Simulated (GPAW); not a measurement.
Crystal: Si.

```
Si
1.0
     2.62054    0.00000    0.00000
    -1.31027    2.26946    0.00000
     0.00000    0.00000    2.46635
Si
1
Direct
  0.00000 0.00000 0.00000
```

This isn't the form of Si at room conditions, which is diamond.

Program: GPAW 26.7.0. Alike in all runs: task band structure; no spin polarisation; cell as given; k mesh 12 × 12 × 11; cutoff (eV) 600; smearing fermi-dirac 0.05 eV.

Question: Order these runs on this cell by their pressure, lowest first.
A. level PBEsol; potentials or basis PAW data sets generated in the run's folder for this functional, pw; band points 80
B. level revPBE; potentials or basis the program's PAW data sets (release 1.2.1) made for this functional, pw; band points 60
C. level LDA; potentials or basis the program's PAW data sets (release 1.2.1) made for this functional, pw; band points 100

Answer: C (-0.5 GPa), A (1.0 GPa), B (4.7 GPa).

Runs at the PBE level aren't shown here.

Wall times: revPBE band structure, 8.1 s; LDA band structure, 8.7 s; PBEsol band structure, 9.2 s. They ran on one thread of Arm Neoverse V2. The times give a sense of scale, and aren't a controlled comparison. The hosts were shared with other jobs.
